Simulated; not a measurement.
SnS, DFT, PBE, all-electron PAW with datasets made for the crystal, scalar-relativistic, run on 1 thread of AMD EPYC 7R43 64-Core Processor (Zen 3) on a shared host.

The cell is COD entry 1537798, as deposited and not checked against the literature; nothing was relaxed. The listed cell was then made from it by scaling, straining or moving an atom.

Command: `dft run input.yaml --threads 1 --pin off --max-ram 3072MiB --backend cpu --events-out ev --progress --plain --runs-dir out`

```yaml
crystal:
  lattice:
    - [0.0, 2.9, 2.842]
    - [2.9, 0.0, 2.842]
    - [2.9, 2.9, 0.0]
  atoms:
    - { symbol: Sn, position: [0.5, 0.5, 0.5] }
    - { symbol: S, position: [0.0, 0.0, 0.0] }
kpoints:
  mp_grid: { grid: [9, 9, 9] }
scf:
  occupations: { method: fermi_dirac, width: 0.03 }
hamiltonian:
  xc: pbe
  pseudopotentials: { kind: all_electron, datasets: crystal }
output:
  forces: true
  stress: true
  eigenvalues: true
  efg: { contact_densities: true }
```

Problem. How large is the problem that the program sets up?

Solution. 75 irreducible k-points, 459 plane waves at Γ, 14 bands.

Problem. About how long does it take, and how much memory does it use?

Solution. 8.7 s of wall time for 7 SCF iterations, with a peak of 0.48 GiB. Times on shared machines scatter by tens of per cent.

Problem. And the same cell and mesh by PAW (frozen-core files), asked for forces, stress, eigenvalues, efg, write_density, write_potential, elf, on the same hardware?

Solution. 7 s, peak memory 0.43 GiB.
